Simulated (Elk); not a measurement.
Bonding profile in BeSe

```
Be Se
1.0
     0.00000    2.58397    2.58397
     2.58397    0.00000    2.58397
     2.58397    2.58397    0.00000
Be Se
1 1
Direct
  0.00000 0.00000 0.00000
  0.75000 0.75000 0.75000
```

Atoms are numbered in the order listed.

Structure from Materials Project entry mp-1541 (possibly hypothetical), not relaxed further.

Method: DFT, PBE, all-electron APW+lo, Dirac cores, scalar-relativistic bands (Elk 11.2.3 with local patches).

Sampling and basis: a Γ-centred 9×9×9 k mesh, Fermi–Dirac smearing of 0.0272 eV, R·Kmax = 8 on the mean sphere radius, lmax = 10, no spin polarisation; no run of a second program bears this one out, and levels, gaps and moments can depend on Elk's basis and start.

The line runs from the nucleus of Se2 to its nearest neighbour, Be1 or a periodic image of it, 2.238 Å away.

Sphere radii: Be 1.66, Se 2.21 bohr.

The ELF can kink where the line crosses a sphere's surface.

Rows next to the minimum are withheld:

| x (Å) | density (e/Å³) | ELF |
| --- | --- | --- |
| 0.076 | 1290 | 0.79 |
| 0.152 | 173 | 0.24 |
| 0.228 | 94.2 | 0.67 |
| 0.303 | 48.5 | 0.78 |
| 0.379 | 21.1 | 0.68 |
| 0.455 | 8.94 | 0.46 |
| 0.531 | 4.17 | 0.25 |
| 0.607 | 2.34 | 0.18 |
| 0.683 | 1.59 | 0.23 |
| 0.759 | 1.23 | 0.39 |
| 0.834 | 1.02 | 0.59 |
| 0.910 | 0.865 | 0.75 |
| 0.986 | 0.743 | 0.83 |
| 1.062 | 0.644 | 0.88 |
| 1.138 | 0.564 | 0.90 |
| 1.214 | 0.503 | 0.91 |
| 1.290 | 0.449 | 0.90 |
| 1.896 | 2.03 | 0.66 |
| 1.972 | 5.32 | 0.98 |
| 2.048 | 14.9 | 1.00 |
| 2.124 | 43.7 | 1.00 |

(1) What are the place and value of the density minimum between the two nuclei?

Results:

(1) 0.34 e/Å³, about 1.59 Å from Se2, where the ELF is 0.15.

Run time: the Elk run behind this (2 atoms in its input) needed 50 s (wall time) on one thread (processor not recorded).
